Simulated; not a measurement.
Crystal: NiS (Millerite).

```xyz
6
Lattice="4.8095 2.7768 1.0500 -4.8095 2.7768 1.0500 0.0000 -5.5535 1.0500" Properties=species:S:1:pos:R:3 pbc="T T T"
Ni    1.2670    0.7315    0.2772
Ni    0.0000   -1.4630    0.2772
Ni   -1.2670    0.7315    0.2772
S    -1.6218   -0.9363    1.9416
S     0.0000    1.8727    1.9416
S     1.6218   -0.9363    1.9416
```

- Program: an electronic-structure code
- Task: relaxation of cell and atoms
- Functional: BLYP
- Dispersion: D3(BJ)
- Potentials or basis: built-in PAW
- Cutoff: 420 eV (not typed: the program's choice for these potentials)
- k mesh: 9 × 9 × 9
- Occupations: fermi-dirac, width 0.05 eV
- Spin: collinear spin, ferromagnetic start
- Starting moments: [1.0, 1.0, 1.0, 0.0, 0.0, 0.0] μB

At the start: volume 14.02 Å³/atom.

How do energy, volume and symmetry change on relaxing?

It ends after 5 steps and the volume is 13.76 Å³/atom (-1.9 %); space group R3m (No. 160, to 0.05 Å); moment 0.00 μB per cell.

Step by step:
```csv
step,energy change (eV),largest force (eV/Å),volume (Å³)
1,0.0000,0.3558,84.13
2,-0.0178,0.2071,83.35
3,-0.0258,0.0445,82.38
4,-0.0261,0.0054,82.55
5,-0.0258,0.0054,82.55
```

Final structure:
```yaml
crystal:
  lattice:
    - [4.76743, 2.75248, 1.04846]
    - [-4.76743, 2.75248, 1.04846]
    - [0.00000, -5.50495, 1.04846]
  atoms:
    - { symbol: Ni, position: [0.26807, 0.00031, 0.00031] }
    - { symbol: Ni, position: [0.00031, 0.00031, 0.26807] }
    - { symbol: Ni, position: [0.00031, 0.26807, 0.00031] }
    - { symbol: S, position: [0.38956, 0.72748, 0.72748] }
    - { symbol: S, position: [0.72748, 0.72748, 0.38956] }
    - { symbol: S, position: [0.72748, 0.38956, 0.72748] }
```

Caveat: the plane-wave basis is chosen anew once the cell has moved, so the energies of steps on either side of that aren't comparable; the PAW data sets come from PBE, with cores solved anew for the run's functional, which leaves a small shift of forces and pressure; the starting moments weren't kept.

Run time: the BLYP+D3(BJ) cell relaxation behind this (6 atoms in its input) took 2.7 min of wall time on 2 threads of Intel Xeon Platinum 8259CL (Skylake/Cascade Lake), with a peak memory of 0.76 GiB. The command was `dft run input.yaml --threads 2 --pin off --max-ram 5632MiB --backend cpu --events-out ev --progress --plain --runs-dir out`. The host was shared, so the time is rough. The program was a development build.
